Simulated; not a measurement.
Runs of the program on MoS2. It takes space group R3m (No. 160, trigonal). Conventional cell: a = 3.160 Å, b = 3.160 Å, c = 18.450 Å, α = 90.00°, β = 90.00°, γ = 120.00°. Mo (site symmetry 3m) is surrounded by 6 S at 2.39 Å. S (site symmetry 3m) has 3 Mo at 2.39 Å as nearest neighbours. S (site symmetry 3m) is surrounded by 3 Mo at 2.39 Å. Measurements of this composition are mostly on another form, of space group No. 194.

| level | cutoff (eV) | gap on the mesh (eV) | pressure (GPa) | relaxed volume (Å³/atom) |
| --- | --- | --- | --- | --- |
| RPBE | 420 | 1.56 | 0.0 | 23.91 |
| PBEsol | 420 | 1.02 | 0.0 | 17.91 |
| BLYP | 420 | 1.38 | 0.0 | 29.41 |
| LDA | 420 | (a) | 0.0 | 16.90 |
| r2SCAN | 500 | 1.27 | 0.0 | (b) |
| revPBE | 420 | 1.65 | 0.0 | 25.99 |

Alike in all rows: task relaxation of cell and atoms; potentials or basis built-in PAW; no spin polarisation; cell relaxed; k mesh 10 × 10 × 10; smearing fermi-dirac 0.05 eV.

Task: Estimate the missing entries.

Result: (a) 0.73; (b) 19.02.

Caveats: the plane-wave basis is chosen anew once the cell has moved, so the energies of steps on either side of that aren't comparable; the PAW data sets come from PBE, with cores solved anew for the run's functional, which leaves a small shift of forces and pressure; the volume moved by over 15 % (some runs).

A k mesh can miss the band edges, and the runs leave out spin-orbit coupling on Mo.

Runs at the PBE level aren't shown here.

Wall time of the runs with 3 atoms in the input: LDA cell relaxation, 28 s; PBEsol cell relaxation, 35 s; r2SCAN cell relaxation, 63 s; RPBE cell relaxation, 70 s; revPBE cell relaxation, 2 min; BLYP cell relaxation, 3 min. They ran on 2 threads of AMD EPYC 7R43 (Zen 3). Each time covers all that its run computed. The hosts were shared with other jobs. The program was a development build.
